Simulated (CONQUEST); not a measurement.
# PbS (Galena) under changes of volume

One of the cells (26.086 Å³/atom); the others are scaled copies at fixed shape and fractional positions:

```
CELL_PARAMETERS angstrom
4.19420 0.00000 0.00000
0.00000 4.19420 0.00000
0.00000 0.00000 5.93150
ATOMIC_POSITIONS crystal
Pb 0.00000 0.00000 0.00000
Pb 0.50000 0.50000 0.50000
S 0.00000 0.00000 0.50000
S 0.50000 0.50000 0.00000
```

```yaml
Program: CONQUEST 1.3
Functional: PBEsol
Potentials_or_basis: PseudoDojo NC PBEsol, DZP, grid of 40 × 40 × 60 points
k_mesh: 6 × 6 × 5
Occupations: fermi-dirac, width 0.05 eV
Spin: no spin polarisation
```

```tsv
volume (Å³/atom)	energy over the lowest point (meV/atom)	pressure (GPa)
24.521	16.53	3.9
25.042	?	?
25.564	1.10	1.0
26.086	0.00	-0.3
26.607	2.80	-1.4
27.129	9.20	-2.5
27.651	18.76	-3.3
```

What does the run at 25.042 Å³/atom give?

Energy over the lowest point 6.36 meV/atom; pressure 2.3 GPa.

Worked out: A Birch-Murnaghan fit of order 3 (a polynomial in V^(-2/3)) to the other rows has its minimum at 25.96 Å³/atom with B0 = V·E''(V) = 61 GPa and B' = 3.7. It gives 6.46 meV/atom at 25.042 Å³/atom, against the run's 6.36, and -dE/dV = 2.4 GPa, against 2.3.

Energies are extrapolated to zero smearing.

Caveats: the basis of atomic orbitals isn't converged, which shifts pressures, moduli and gaps; the run breaks the cell's symmetry a little (some runs).

Run times: 7 timed runs behind this (PBEsol equation of state) took 44 to 48 s of wall time each (median 46 s), on one thread of AMD EPYC 7R43 (Zen 3). Launch command: `OMP_NUM_THREADS=1 Conquest`. The hosts were shared, so the times are rough.
